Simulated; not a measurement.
## Ti-47 nuclear quadrupole resonance in Ti6O

Cell: a structure deposited in the COD whose atoms were relaxed with PBE, the cell held.

```cif
data_Ti6O
_symmetry_space_group_name_H-M 'P-31c'
_symmetry_Int_Tables_number 163
_cell_length_a 5.1400
_cell_length_b 5.1400
_cell_length_c 9.4800
_cell_angle_alpha 90.000
_cell_angle_beta 90.000
_cell_angle_gamma 120.000
loop_
_atom_site_label
_atom_site_type_symbol
_atom_site_symmetry_multiplicity
_atom_site_Wyckoff_symbol
_atom_site_fract_x
_atom_site_fract_y
_atom_site_fract_z
Ti Ti 12 i 0.6681 0.0045 0.1193
O O 2 d 0.3333 0.6667 0.7500
```

One atom of each set is listed.

The numbers come from a DFT calculation (PBE, plane waves and PAW (field gradients read without the response of the frozen cores, which leaves them typically 4 to 6 % off), scalar-relativistic, 420 eV cutoff, Γ-centred 8×8×4 k-points, Fermi–Dirac smearing 0.05 eV).

Ti-47: I = 5/2, Q = 302.0 mb (year-2017 value). Static lattice, zero field.

**Question.** Predict the zero-field Ti-47 lines of each site.

**Answer.** For I = 5/2 and η = 0 the lines are 3|C_Q|/20 and twice that; η pulls their ratio below 2.

| site | atoms | V_zz (10²¹ V/m²) | C_Q (MHz) | η | line frequencies (MHz) |
| --- | --- | --- | --- | --- | --- |
| Ti | 12 | -2.23 | -16.3 | 0.45 | 2.93, 4.70 |

**Question.** And for Ti-49 (I = 7/2, Q = 247.0 mb) on Ti?

**Answer.** C_Q scales with Q to -13.3 MHz, with lines at 1.48, 1.77, 2.79, 3.25 MHz.

With no gap above 0.1 eV, as in a metal, the gradients converge slowly in k; expect changes of a tenth or more on a denser mesh. Semilocal functionals can leave a metal where correlation in the d or f shell opens a gap in the real compound, and that would change the values at and beside Ti.

The relaxation (4 steps) took 37 s of wall time (37 s of CPU time) and 0.93 GiB at its peak, on 1 thread of AMD EPYC 9R45 (Zen 5) (x86_64; 16 cores open to the job, memory cap 3.0 GiB, no GPU), a shared host with a load of 0.2 a core.
